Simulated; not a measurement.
Crystal: LaTe2.

```
La Te
1.0
     4.55600    0.00000    0.00000
     0.00000    4.55600    0.00000
     0.00000    0.00000    9.17600
La Te
2 4
Cartesian
  0.0000 2.2780 6.6526
  2.2780 0.0000 2.5234
  0.0000 2.2780 3.3217
  2.2780 0.0000 5.8543
  2.2780 2.2780 0.0000
  0.0000 0.0000 0.0000
```

Base run:

* Program: an electronic-structure code
* Functional: PBE
* Potentials or basis: built-in PAW
* Cutoff: 420 eV (not typed: the program's choice for these potentials)
* k mesh: 6 × 6 × 3
* Occupations: fermi-dirac, width 0.05 eV
* Spin: no spin polarisation

Its results: band gap on the k mesh none (metal or under the smearing width); pressure 0.9 GPa; largest force 0.144 eV/Å.

Problem. The run is repeated on the same cell with these changes: functional from PBE to PBEsol. What comes out?

Solution. Band gap on the k mesh none (metal or under the smearing width); pressure -1.9 GPa; largest force 0.116 eV/Å.

PBEsol binds more tightly than PBE, so the same cell stands under less pressure.

Caveats: spin-orbit coupling is left out, which moves the levels of the heavy elements; the PAW data sets come from PBE, with cores solved anew for the run's functional, which leaves a small shift of forces and pressure (some runs).

Wall time of the runs with 6 atoms in the input: PBE band structure, 5.7 s; PBEsol band structure, 6.9 s. They ran on 2 threads of AMD EPYC 9R05 (Zen 5). Launch command: `dft run input.yaml --threads 2 --pin off --max-ram 5632MiB --backend cpu --events-out ev --progress --plain --runs-dir out`. This isn't a like-for-like benchmark. The hosts were shared, and the program was a development build.
